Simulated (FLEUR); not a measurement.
# W (Pbcm) in FLEUR: a series of runs, part 2 of 2

FLEUR MaX-R8.1 (later development tree). Earlier steps stand in the parts before.

## 4. Equation of state, LDA, 16.15 Å³/atom (volume scaled by 0.96)

Input file inp.xml:

```xml
<?xml version="1.0" encoding="UTF-8" standalone="no"?>
<fleurInput fleurInputVersion="0.39">
   <comment>
      W                                                                                                   
   </comment>
   <calculationSetup>
      <cutoffs Kmax="4.28" Gmax="13.3" GmaxXC="13.3" numbands="0"/>
      <scfLoop itmax="60" minDistance="0.00001" maxIterBroyd="15" imix="Anderson" alpha="0.05" precondParam="0.0" spinf="2.0" sdNocoIR="T"/>
      <coreElectrons ctail="T" frcor="F" kcrel="0" coretail_lmax="0"/>
      <xcFunctional name="vwn" relativisticCorrections="F"/>
      <magnetism jspins="1"/>
      <soc l_soc="F" theta="0.0" phi="0.0" spav="F"/>
      <expertModes spex="0" secvar="F"/>
      <geometryOptimization l_f="F" forcealpha="1.0" forcemix="BFGS" epsdisp="0.00001" epsforce="0.00001"/>
      <ldaU l_linMix="F" mixParam="0.05" spinf="1.0"/>
   </calculationSetup>
   <cell>
      <bzIntegration valenceElectrons="112.0" mode="hist" fermiSmearingEnergy="0.00183747">
         <kPointListSelection listName="default-1"/>
         <!-- k-points included here -->
         <xi:include xmlns:xi="http://www.w3.org/2001/XInclude" href="kpts.xml"> </xi:include>
      </bzIntegration>
      <!-- symmetry operations included here -->
      <xi:include xmlns:xi="http://www.w3.org/2001/XInclude" href="sym.xml"> </xi:include>
      <bulkLattice scale="0.9864848297">
         <bravaisMatrix>
            <row-1>    5.3094916826958842     0.0000000000000000     0.0000000000000000</row-1>
            <row-2>    0.0000000000000000     9.1913822056582024     0.0000000000000000</row-2>
            <row-3>    0.0000000000000000     0.0000000000000000     9.3044350710623966</row-3>
         </bravaisMatrix>
      </bulkLattice>
   </cell>
   <atomSpecies>
      <species name="Tungsten (W)" element="W" atomicNumber="74">
         <mtSphere radius="2.29" gridPoints="781" logIncrement="0.017"/>
         <atomicCutoffs lmax="9" lnonsphr="9"/>
         <electronConfig flipSpins="F">
            <coreConfig>(1s1/2) (2s1/2) (2p1/2) (2p3/2) (3s1/2) (3p1/2) (3p3/2) (4s1/2) (3d3/2) (3d5/2) (4p1/2) (4p3/2) (4d3/2) (4d5/2)</coreConfig>
            <valenceConfig>(5s1/2) (5p1/2) (5p3/2) (6s1/2) (4f5/2) (4f7/2) (5d3/2) (5d5/2)</valenceConfig>
            <stateOccupation state="(5d3/2)" spinUp="0.800000" spinDown="0.800000"/>
            <stateOccupation state="(5d5/2)" spinUp="1.200000" spinDown="1.200000"/>
         </electronConfig>
         <energyParameters s="6" p="6" d="5" f="4"/>
         <lo type="SCLO" l="0" n="5" eDeriv="0"/>
         <lo type="SCLO" l="1" n="5" eDeriv="0"/>
         <lo type="SCLO" l="2" n="5" eDeriv="2"/>
         <lo type="SCLO" l="3" n="4" eDeriv="2"/>
      </species>
   </atomSpecies>
   <atomGroups>
      <atomGroup species="Tungsten (W)">
         <relPos label="                   1">-.2068280000 -.0631570000 -1.000/4.000</relPos>
         <relPos label="                   2">.2068280000 .4368430000 -1.000/4.000</relPos>
         <relPos label="                   3">.2068280000 .0631570000 1.000/4.000</relPos>
         <relPos label="                   4">-.2068280000 -.4368430000 1.000/4.000</relPos>
         <force calculate="T" relaxXYZ="TTT"/>
      </atomGroup>
   </atomGroups>
   <output dos="F" band="F" slice="F">
      <checks vchk="F" cdinf="F"/>
      <bandDOS minEnergy="-.5*Htr" maxEnergy="0.5*Htr" sigma="0.015" storeEVData="T"/>
      <vacuumDOS vacdos="F" integ="F" star="F" nstars="0" locx1="0.0" locy1="0.0" locx2="0.0" locy2="0.0" nstm="0" tworkf="0.0"/>
      <unfoldingBand unfoldBand="F" supercellX="1" supercellY="1" supercellZ="1"/>
      <plotting iplot="0" polar="F">
         <plot TwoD="T" vec1="  1.0  0.0  0.0" vec2="  0.0  1.0  0.0" vec3="  0.0  0.0  1.0" zero="  0.0  0.0  0.0" file="plot"/>
      </plotting>
      <chargeDensitySlicing numkpt="0" minEigenval="0.0" maxEigenval="0.0" nnne="0" pallst="F"/>
      <specialOutput eonly="F"/>
      <moessbauerParams electricFieldGradient="T" isomerShift="T" coreHyperfine="T" valenceHyperfine="T"/>
      <magneticCircularDichroism mcd="F" energyLo="-10.0" energyUp="0.0"/>
   </output>
  <!-- We include the file relax.xml here to enable relaxations (see documentation) -->
  <xi:include xmlns:xi="http://www.w3.org/2001/XInclude" href="relax.xml"> <xi:fallback/> </xi:include>
</fleurInput>
```

Launch:

```bash
> inpgen -f crystal.txt -profile fastHighL
> # inp.xml edited to the form shown
> fleur_MPI
```

Wall time 4 min (1 thread of Intel Xeon at 2.70GHz, shared host); peak memory 0.12 GiB.

The run converged. Its results:

* Free energy: -1758589.2229 eV
* Band gap on the k mesh: none (metal or under the smearing width)
* Valence electrons inside the program's atomic spheres: W 25.31 (radii W 2.29 bohr)

## 5. Equation of state, LDA, 16.82 Å³/atom

inp.xml, as its differences from that of step 4:

```diff
@@ -24,3 +24,3 @@
       <xi:include xmlns:xi="http://www.w3.org/2001/XInclude" href="sym.xml"> </xi:include>
-      <bulkLattice scale="0.9864848297">
+      <bulkLattice scale="1.0000000000">
          <bravaisMatrix>
```

Launch:

```bash
> inpgen -f crystal.txt -profile fastHighL
> # inp.xml edited to the form shown
> fleur_MPI
```

Run time: 4.1 min. Hardware: 1 thread of Intel Xeon at 2.70GHz, shared host; peak memory 0.13 GiB.

Results (log left out):

| Item | Value |
| --- | --- |
| Free energy | -1758589.0444 eV |
| Band gap on the k mesh | none (metal or under the smearing width) |
| Valence electrons inside the program's atomic spheres | W 25.24 (radii W 2.29 bohr) |

## 6. Equation of state, LDA, 17.49 Å³/atom (volume scaled by 1.04)

inp.xml, as its differences from that of step 5:

```diff
@@ -24,3 +24,3 @@
       <xi:include xmlns:xi="http://www.w3.org/2001/XInclude" href="sym.xml"> </xi:include>
-      <bulkLattice scale="1.0000000000">
+      <bulkLattice scale="1.0131594038">
          <bravaisMatrix>
```

Potentials or basis: all-electron, FLAPW.

Launch:

```bash
> inpgen -f crystal.txt -profile fastHighL
> # inp.xml edited to the form shown
> fleur_MPI
```

Wall time 4.4 min (1 thread of Intel Xeon at 2.70GHz, shared host); peak memory 0.13 GiB.

Results (log left out):

- Free energy: -1758588.7030 eV
- Band gap on the k mesh: none (metal or under the smearing width)
- Valence electrons inside the program's atomic spheres: W 25.18 (radii W 2.29 bohr)

## 7. Equation of state, LDA, 17.83 Å³/atom (volume scaled by 1.06)

inp.xml, as its differences from that of step 6:

```diff
@@ -24,3 +24,3 @@
       <xi:include xmlns:xi="http://www.w3.org/2001/XInclude" href="sym.xml"> </xi:include>
-      <bulkLattice scale="1.0131594038">
+      <bulkLattice scale="1.0196128224">
          <bravaisMatrix>
```

Launch:

```bash
> inpgen -f crystal.txt -profile fastHighL
> # inp.xml edited to the form shown
> fleur_MPI
```

Run time: 4.5 min. Hardware: 1 thread of Intel Xeon at 2.70GHz, shared host; peak memory 0.13 GiB.

Results (log left out):

| Item | Value |
| --- | --- |
| Free energy | -1758588.4818 eV |
| Band gap on the k mesh | none (metal or under the smearing width) |
| Valence electrons inside the program's atomic spheres | W 25.15 (radii W 2.29 bohr) |

## 8. Equation of state, LDA

Potentials or basis: all-electron, FLAPW.

No new run: the results of the series are fitted here.

Results:

| Quantity | Value |
| --- | --- |
| Equilibrium volume | 15.87 Å³/atom (rough: see the caveat) |
| Bulk modulus at fixed shape and positions | 307 GPa (rough) |

Energy against volume, from the lowest point:
```tsv
volume (Å³/atom)	energy (meV/atom)
15.812	0.00
16.149	4.25
16.822	48.87
17.494	134.21
17.831	189.51
```

Caveat: the minimum lies near or beyond the end of the volumes run; the cell was scaled at fixed shape and fractional positions, which overstates the stiffness of a crystal with free parameters, most of all of layers and chains. The run has no spin-orbit coupling, so splittings on W are missing.
